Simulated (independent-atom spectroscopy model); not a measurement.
**Neutron scattering length density of MnS₂**

Material: MnS₂, density 3.49 g/cm³ (from a cell in the Crystallography Open Database). Computed from tabulated neutron scattering lengths and cross sections; absorption goes as the wavelength, and magnetic scattering is left out.

Wavelength 10 Å.

| Quantity | Value |
| --- | --- |
| Scattering length density | 0.343 × 10⁻⁶ Å⁻² |
| Critical q | 0.00415 Å⁻¹ |
| Absorption coefficient | 1.41 cm⁻¹ |
| Incoherent coefficient | 0.00731 cm⁻¹ |
| N × coherent cross section (no crystal structure) | 0.0668 cm⁻¹ |
| 1/e length, absorption and incoherent | 7.06 mm |
| X-ray scattering length density at Cu Kα (rₑNΣf₁, Henke) | 28.4 × 10⁻⁶ Å⁻² |
